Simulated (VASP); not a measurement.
# ZrSiO4 (Zircon) (I4_1/amd) in VASP: equation of state

How stiff is ZrSiO4 (Zircon) in PBE, and what volume does it want? The cell is scaled to several volumes.

All numbers are computed with VASP 6.6.1; they aren't measurements. Logs are shortened: lines on timing, memory, paths and dates and some standing lists are left out, and cuts for length are marked.

### 1 The crystal as given

It takes space group I4_1/amd (No. 141, tetragonal). The conventional cell has a = 6.607 Å, b = 6.607 Å, c = 5.982 Å, α = 90.00°, β = 90.00°, γ = 90.00°. Zr (site symmetry -4m2) has 8 O at 2.13 to 2.27 Å as nearest neighbours. Si (site symmetry -4m2) is surrounded by 4 O at 1.62 Å. O (site symmetry m) is surrounded by 1 Si at 1.62 Å.

### 2 Equation of state, PBE, 10.23 Å³/atom (volume scaled by 0.94)

The input, INCAR:

```
SYSTEM = ZrSiO4
  PREC = Accurate
  ENCUT = 520
  EDIFF = 1E-7
  ISMEAR = -1
  SIGMA = 0.05
  LREAL = .FALSE.
  LASPH = .TRUE.
  NELM = 60
  ALGO = Normal
  ISIF = 2
  LWAVE = .FALSE.
  LCHARG = .FALSE.
  GGA = PE
  NBANDS = 52
```

The input, KPOINTS:

```
Automatic mesh
0
G
  6 6 6
  0 0 0
```

The input, POSCAR:

```
ZrSiO4
1.0
   -3.2360627101      3.2360627101      2.9299420512
    3.2360627101     -3.2360627101      2.9299420512
    3.2360627101      3.2360627101     -2.9299420512
Zr Si O
2 2 8
Direct
    0.0000000000      0.0000000000      0.0000000000
    0.7500000000      0.2500000000      0.5000000000
    0.5000000000      0.5000000000      0.0000000000
    0.2500000000      0.7500000000      0.5000000000
    0.6797000000      0.4958000000      0.8161000000
    0.2458000000      0.9297000000      0.3161000000
    0.6797000000      0.8636000000      0.1839000000
    0.6136000000      0.9297000000      0.6839000000
    0.0703000000      0.3864000000      0.3161000000
    0.5042000000      0.3203000000      0.1839000000
    0.0703000000      0.7542000000      0.6839000000
    0.1364000000      0.3203000000      0.8161000000
```

Potentials or basis: VASP PAW PBE potentials, release 64 (Zr_sv, Si, O).

On the command line:

```sh
$ cat potpaw_PBE.64/Zr_sv/POTCAR potpaw_PBE.64/Si/POTCAR potpaw_PBE.64/O/POTCAR > POTCAR
$ mpirun -np 1 vasp_std > vasp.out
```

OUTCAR:

```text
SYSTEM = ZrSiO4
   PREC = Accurate
   ENCUT = 520
   EDIFF = 1E-7
   ISMEAR = -1
   LREAL = .FALSE.
   LASPH = .TRUE.
   NELM = 60
   ISIF = 2
   GGA = PE

 Found     30 irreducible k-points:

 Following reciprocal coordinates:
            Coordinates               Weight
  0.000000  0.000000  0.000000      1.000000
  0.166667 -0.000000  0.000000      8.000000
  0.333333 -0.000000  0.000000      8.000000
  0.500000 -0.000000  0.000000      4.000000
  0.166667  0.166667  0.000000      8.000000
  0.333333  0.166667  0.000000     16.000000
   k-points           NKPTS =     30   k-points in BZ     NKDIM =     30   number of bands    NBANDS=     52
   number of dos      NEDOS =    301   number of ions     NIONS =     12
   total plane-waves  NPLWV =  64000
   dimension x,y,z NGX =    40 NGY =   40 NGZ =   40
   dimension x,y,z NGXF=    80 NGYF=   80 NGZF=   80
   ions per type =               2   2   8
   NGX,Y,Z   is equivalent  to a cutoff of  12.24, 12.24, 12.24 a.u.
   NGXF,Y,Z  is equivalent  to a cutoff of  24.47, 24.47, 24.47 a.u.
 SYSTEM =  ZrSiO4
   PREC   = accura    normal or accurate (medium, high low for compatibility)
   ISTART =      0    job   : 0-new  1-cont  2-samecut
   ICHARG =      2    charge: 1-file 2-atom 10-const
   ISPIN  =      1    spin polarized calculation?
   LNONCOLLINEAR =      F non collinear calculations
   LSORBIT =      F    spin-orbit coupling
   LASPH  =      T    aspherical Exc in radial PAW
   ENCUT  =  520.0 eV  38.22 Ry    6.18 a.u.  10.10 10.10 10.10*2*pi/ulx,y,z
   NELM   =     60;   NELMIN=  2; NELMDL= -5     # of ELM steps
   EDIFF  = 0.1E-06   stopping-criterion for ELM
   LREAL  =      F    real-space projection
   EDIFFG = 0.1E-05   stopping-criterion for IOM
   NSW    =      0    number of steps for IOM
   IBRION =     -1    ionic relax: 0-MD 1-quasi-New 2-CG
   NFREE  =      0    steps in history (QN), initial steepest desc. (CG)
   ISIF   =      2    stress and relaxation
   ISYM   =      2    0-nonsym 1-usesym 2-fastsym
   POTIM  = 0.5000    time-step for ionic-motion
   TEBEG  =    0.0;   TEEND  =   0.0 temperature during run
   PSTRESS=    0.0 pullay stress
   NELECT =      80.0000    total number of electrons
   NUPDOWN=      -1.0000    fix difference up-down
   EMIN   =  10.00;   EMAX   =-10.00  energy-range for DOS
   EFERMI =   0.00;   METHOD = LEGACY
   ISMEAR =    -1;   SIGMA  =   0.05  broadening in eV -4-tet -1-fermi 0-gaus
   EFERMI_NEDOS =   21; number of points for ismear=-14 and -15
   IALGO  =     38    algorithm
   IMIX   =      4    mixing-type and parameters
     AMIX     =   0.40;   BMIX     =  1.00
     AMIX_MAG =   1.60;   BMIX_MAG =  1.00
  volume/ion in A,a.u.               =      10.23        69.02
  Fermi-wavevector in a.u.,A,eV,Ry     =   1.419451  2.682374 27.413594  2.014842
  Thomas-Fermi vector in A             =   2.540471
   LORBIT       =      0    0 simple, 1 ext, 2 COOP (PROOUT), +10 PAW based schemes
   GGA     = PE    functional components
   LHFCALC =     F    Hartree Fock is set to
   AEXX    =    0.0000 exact exchange contribution
   IVDW    =     0    specifies the selected vdW correction
   LEPSILON=     F    determine dielectric tensor
   LRPA    =     F    only Hartree local field effects (RPA)
 non-spin polarized calculation
  energy-cutoff  :      520.00
  volume of cell :      122.73
 maximum number of plane-waves:      3320
   NGX = 21   NGY = 21   NGZ = 21

 number of electron      79.9999993 magnetization

 Free energy of the ion-electron system (eV)
  ---------------------------------------------------
  ext. energy  EPLUGINS =         0.00000000
  ---------------------------------------------------
  free energy    TOTEN  =      -104.34839815 eV

  energy without entropy =     -104.34839815  energy(sigma->0) =     -104.34839815

 E-fermi :   6.4000     XC(G=0): -11.3376

 val. band max:        5.3864416166   @ k =   0.0000   0.0000   0.0000
 cond. band min:      10.4426852886   @ k =   0.3333   0.1667   0.1667
 fundamental gap:      5.0562436720
 Fermi energy:         6.4000089373

 k-point     1 :       0.0000    0.0000    0.0000
  band No.  band energies     occupation
      1     -41.8038      2.00000
      2     -41.7639      2.00000
      3     -20.2493      2.00000
      4     -20.2493      2.00000
      5     -20.0998      2.00000
      6     -20.0295      2.00000
[... 44 lines left out ...]
     51      14.5270      0.00000
     52      15.4482      0.00000

 k-point     2 :       0.1667   -0.0000    0.0000
  band No.  band energies     occupation
      1     -41.8018      2.00000
      2     -41.7658      2.00000
      3     -20.2526      2.00000
      4     -20.2509      2.00000
      5     -20.0807      2.00000
      6     -20.0580      2.00000
[... 44 lines left out ...]
     51      14.4667      0.00000
     52      15.4800      0.00000

 k-point     3 :       0.3333   -0.0000    0.0000
  band No.  band energies     occupation
      1     -41.7970      2.00000
      2     -41.7706      2.00000
      3     -20.2591      2.00000
      4     -20.2471      2.00000
      5     -20.1365      2.00000
      6     -20.0131      2.00000
[... 44 lines left out ...]
     51      14.3430      0.00000
     52      15.2028      0.00000

 k-point     4 :       0.5000   -0.0000    0.0000
  band No.  band energies     occupation
      1     -41.7938      2.00000
      2     -41.7738      2.00000
      3     -20.2623      2.00000
      4     -20.2314      2.00000
      5     -20.1853      2.00000
      6     -19.9557      2.00000
[... 44 lines left out ...]
     51      14.8386      0.00000
     52      15.3568      0.00000

 k-point     5 :       0.1667    0.1667    0.0000
  band No.  band energies     occupation
      1     -41.7988      2.00000
      2     -41.7688      2.00000
      3     -20.2769      2.00000
      4     -20.2352      2.00000
      5     -20.0855      2.00000
      6     -20.0674      2.00000
[... 44 lines left out ...]
     51      14.1199      0.00000
     52      15.3152      0.00000

 k-point     6 :       0.3333    0.1667    0.0000
  band No.  band energies     occupation
      1     -41.7938      2.00000
      2     -41.7738      2.00000
      3     -20.2870      2.00000
      4     -20.2243      2.00000
      5     -20.1384      2.00000
      6     -20.0156      2.00000
[... 44 lines left out ...]
     51      14.7018      0.00000
     52      15.3270      0.00000

 [... further k-points ...]
[... 5 lines left out ...]
  --------------------------------------------------------------------------------------
  -------------------------------------------------------------------------------------
  Total       18.0950230     18.0950230     20.9699960      0.0000000      0.0000000      0.0000000
  in kB      236.2200957    236.2200957    273.7512116      0.0000000      0.0000000      0.0000000
  external PRESSURE =     248.7304677 kB  Pullay stress =       0.0000000 kB

 VOLUME and BASIS-vectors are now :
 -----------------------------------------------------------------------------
  energy-cutoff  :      520.00
  volume of cell :      122.73
      direct lattice vectors                 reciprocal lattice vectors
    -3.236062710  3.236062710  2.929942051     0.000000000  0.154508749  0.170651839
     3.236062710 -3.236062710  2.929942051     0.154508749  0.000000000  0.170651839
     3.236062710  3.236062710 -2.929942051     0.154508749  0.154508749  0.000000000

 POSITION                                       TOTAL-FORCE (eV/Angst)
 -----------------------------------------------------------------------------------
      0.00000      0.00000      0.00000         0.000000     -0.000000     -0.000000
      0.00000      3.23606      1.46497         0.000000     -0.000000     -0.000000
      0.00000      0.00000      2.92994         0.000000     -0.000000     -0.000000
      3.23606      0.00000      1.46497         0.000000     -0.000000     -0.000000
      2.04584      3.23606      1.05302        -0.885206     -0.000000      0.450606
      3.23606     -1.19022      2.51799        -0.000000     -0.885206      0.450606
      1.19022      0.00000      3.98296         0.885206     -0.000000      0.450606
      3.23606      1.19022      2.51799         0.000000      0.885206      0.450606
      2.04584      0.00000      0.41195        -0.885206     -0.000000     -0.450606
      0.00000      1.19022      1.87692         0.000000      0.885206     -0.450606
      4.42629      0.00000      0.41195         0.885206     -0.000000     -0.450606
      3.23606      2.04584     -1.05302        -0.000000     -0.885206     -0.450606
 -----------------------------------------------------------------------------------
    total drift:                                0.000000      0.000000     -0.000000

  FREE ENERGIE OF THE ION-ELECTRON SYSTEM (eV)
  ---------------------------------------------------
  free  energy   TOTEN  =      -104.3483981523 eV

  energy  without entropy=     -104.3483981522  energy(sigma->0) =     -104.34839815
```

Run time: 4.5 min. Hardware: 1 thread of Intel Xeon Platinum 8375C at 2.90GHz (Ice Lake), shared host; peak memory 0.31 GiB.

Results:

```
Free energy            : -104.3484 eV
Pressure               : 24.9 GPa
Largest force          : 0.993 eV/Å
Band gap on the k mesh : 5.06 eV, indirect (least direct gap 5.34 eV)
```

### 3 Equation of state, PBE, 10.45 Å³/atom (volume scaled by 0.96)

The input, INCAR:

```
SYSTEM = ZrSiO4
PREC = Accurate
ENCUT = 520
EDIFF = 1E-7
ISMEAR = -1
SIGMA = 0.05
LREAL = .False.
LASPH = .True.
NELM = 80
ALGO = Normal
ISIF = 2
LWAVE = .False.
LCHARG = .False.
GGA = PE
NBANDS = 52
```

The input, KPOINTS:

```
regular mesh
0
Gamma
  6 6 6
  0 0 0
```

POSCAR: that of step 2 with these lines changed.

```diff
@@ -2,5 +2,5 @@
 1.0
-   -3.2360627101      3.2360627101      2.9299420512
-    3.2360627101     -3.2360627101      2.9299420512
-    3.2360627101      3.2360627101     -2.9299420512
+   -3.2588526350      3.2588526350      2.9505761257
+    3.2588526350     -3.2588526350      2.9505761257
+    3.2588526350      3.2588526350     -2.9505761257
 Zr Si O
```

Potentials or basis: VASP PAW PBE potentials, release 64 (Zr_sv, Si, O).

On the command line:

```sh
$ cat potpaw_PBE.64/Zr_sv/POTCAR potpaw_PBE.64/Si/POTCAR potpaw_PBE.64/O/POTCAR > POTCAR
$ mpirun -np 1 vasp_std > vasp.out
```

Run time: 5 min. Hardware: 1 thread of Intel Xeon Platinum 8375C at 2.90GHz (Ice Lake), shared host; peak memory 0.34 GiB.

The run converged. Its results:

```
Free energy            : -104.7039 eV
Pressure               : 18.3 GPa
Largest force          : 0.772 eV/Å
Band gap on the k mesh : 4.95 eV, indirect (least direct gap 5.22 eV)
```

### 4 Equation of state, PBE, 10.66 Å³/atom (volume scaled by 0.98)

The input, INCAR:

```
SYSTEM = ZrSiO4
PREC = Accurate
ENCUT = 520
EDIFF = 1E-7
ISMEAR = -1
SIGMA = 0.05
LREAL = .FALSE.
LASPH = .TRUE.
NELM = 60
ALGO = Normal
ISIF = 2
LWAVE = .FALSE.
LCHARG = .FALSE.
GGA = PE
NBANDS = 52
```

The input, KPOINTS:

```
regular mesh
0
G
  6 6 6
  0 0 0
```

POSCAR: that of step 3 with these lines changed.

```diff
@@ -2,5 +2,5 @@
 1.0
-   -3.2588526350      3.2588526350      2.9505761257
-    3.2588526350     -3.2588526350      2.9505761257
-    3.2588526350      3.2588526350     -2.9505761257
+   -3.2813281910      3.2813281910      2.9709255696
+    3.2813281910     -3.2813281910      2.9709255696
+    3.2813281910      3.2813281910     -2.9709255696
 Zr Si O
```

On the command line:

```sh
$ cat potpaw_PBE.64/Zr_sv/POTCAR potpaw_PBE.64/Si/POTCAR potpaw_PBE.64/O/POTCAR > POTCAR
$ mpirun -np 1 vasp_std > vasp.out
```

It took 4.8 min on 1 thread of Intel Xeon Platinum 8375C at 2.90GHz (Ice Lake), shared host; peak memory 0.34 GiB.

It converged, with:

```
Free energy            : -104.9576 eV
Pressure               : 12.4 GPa
Largest force          : 0.565 eV/Å
Band gap on the k mesh : 4.84 eV, indirect (least direct gap 5.09 eV)
```

### 5 Equation of state, PBE, 11.10 Å³/atom (volume scaled by 1.02)

The input, INCAR:

```
PREC = Accurate
ENCUT = 520
EDIFF = 1E-7
ISMEAR = -1
SIGMA = 0.05
LREAL = False
LASPH = True
NELM = 100
ALGO = Normal
ISIF = 2
LWAVE = False
LCHARG = False
GGA = PE
NBANDS = 52
```

The input, KPOINTS:

```
regular mesh
0
Gamma
  6 6 6
```

POSCAR: that of step 4 with these lines changed.

```diff
@@ -2,5 +2,5 @@
 1.0
-   -3.2813281910      3.2813281910      2.9709255696
-    3.2813281910     -3.2813281910      2.9709255696
-    3.2813281910      3.2813281910     -2.9709255696
+   -3.3253781210      3.3253781210      3.0108085243
+    3.3253781210     -3.3253781210      3.0108085243
+    3.3253781210      3.3253781210     -3.0108085243
 Zr Si O
```

On the command line:

```sh
$ cat potpaw_PBE.64/Zr_sv/POTCAR potpaw_PBE.64/Si/POTCAR potpaw_PBE.64/O/POTCAR > POTCAR
$ mpirun -np 1 vasp_std > vasp.out
```

Run time: 7.2 min. Hardware: 1 thread of Intel Xeon Platinum 8375C at 2.90GHz (Ice Lake), shared host; peak memory 0.34 GiB.

The run converged. Its results:

* Free energy: -105.1977 eV
* Pressure: 2.2 GPa
* Largest force: 0.191 eV/Å
* Band gap on the k mesh: 4.64 eV, indirect (least direct gap 4.86 eV)

### 6 Equation of state, PBE, 11.32 Å³/atom (volume scaled by 1.04)

The input, INCAR:

```
SYSTEM = ZrSiO4
ALGO = Normal
EDIFF = 1E-7
ENCUT = 520
GGA = PE
ISIF = 2
ISMEAR = -1
LASPH = .True.
LCHARG = .False.
LREAL = .False.
LWAVE = .False.
NBANDS = 52
NELM = 100
PREC = Accurate
SIGMA = 0.05
```

The input, KPOINTS:

```
k-points
0
Gamma
  6 6 6
  0 0 0
```

POSCAR: that of step 5 with these lines changed.

```diff
@@ -2,5 +2,5 @@
 1.0
-   -3.3253781210      3.3253781210      3.0108085243
-    3.3253781210     -3.3253781210      3.0108085243
-    3.3253781210      3.3253781210     -3.0108085243
+   -3.3469720905      3.3469720905      3.0303597768
+    3.3469720905     -3.3469720905      3.0303597768
+    3.3469720905      3.3469720905     -3.0303597768
 Zr Si O
```

Potentials or basis: VASP PAW PBE potentials, release 64 (Zr_sv, Si, O).

On the command line:

```sh
$ cat potpaw_PBE.64/Zr_sv/POTCAR potpaw_PBE.64/Si/POTCAR potpaw_PBE.64/O/POTCAR > POTCAR
$ mpirun -np 1 vasp_std > vasp.out
```

It took 5.6 min on 1 thread of Intel Xeon Platinum 8375C at 2.90GHz (Ice Lake), shared host; peak memory 0.35 GiB.

The run converged. Its results:

```
Free energy            : -105.2011 eV
Pressure               : -2.2 GPa
Largest force          : 0.044 eV/Å
Band gap on the k mesh : 4.54 eV, indirect (least direct gap 4.74 eV)
```

### 7 Equation of state, PBE, 11.53 Å³/atom (volume scaled by 1.06)

The input, INCAR:

```
ALGO = Normal ; EDIFF = 1E-7
ENCUT = 520 ; GGA = PE
ISIF = 2 ; ISMEAR = -1
LASPH = T ; LCHARG = F
LREAL = F ; LWAVE = F
NBANDS = 52 ; NELM = 100
PREC = Accurate ; SIGMA = 0.05
```

The input, KPOINTS:

```
k-points
0
Gamma
  6 6 6
```

POSCAR: that of step 6 with these lines changed.

```diff
@@ -2,5 +2,5 @@
 1.0
-   -3.3469720905      3.3469720905      3.0303597768
-    3.3469720905     -3.3469720905      3.0303597768
-    3.3469720905      3.3469720905     -3.0303597768
+   -3.3682909589      3.3682909589      3.0496619519
+    3.3682909589     -3.3682909589      3.0496619519
+    3.3682909589      3.3682909589     -3.0496619519
 Zr Si O
```

On the command line:

```sh
$ cat potpaw_PBE.64/Zr_sv/POTCAR potpaw_PBE.64/Si/POTCAR potpaw_PBE.64/O/POTCAR > POTCAR
$ mpirun -np 1 vasp_std > vasp.out
```

Wall time 5.2 min (1 thread of Intel Xeon Platinum 8375C at 2.90GHz (Ice Lake), shared host); peak memory 0.35 GiB.

It converged, with:

```
Free energy            : -105.1365 eV
Pressure               : -6.1 GPa
Largest force          : 0.150 eV/Å
Band gap on the k mesh : 4.44 eV, indirect (least direct gap 4.63 eV)
```

### 8 Equation of state, PBE

Potentials or basis: VASP PAW PBE potentials, release 64 (Zr_sv, Si, O).

No new run: the results of the series are fitted here.

What came out:

```yaml
Equilibrium_volume: 11.22 Å³/atom
Bulk_modulus_at_fixed_shape_and_positions: 225 GPa
Pressure_derivative_of_the_bulk_modulus: 4.2
```

Energy against volume, from the lowest point:
```csv
volume (Å³/atom),energy (meV/atom)
10.228,71.06
10.445,41.44
10.663,20.29
10.880,6.82
11.098,0.29
11.316,0.00
11.533,5.38
```

Caveat: the cell was scaled at fixed shape and fractional positions, which overstates the stiffness of a crystal with free parameters, most of all of layers and chains.
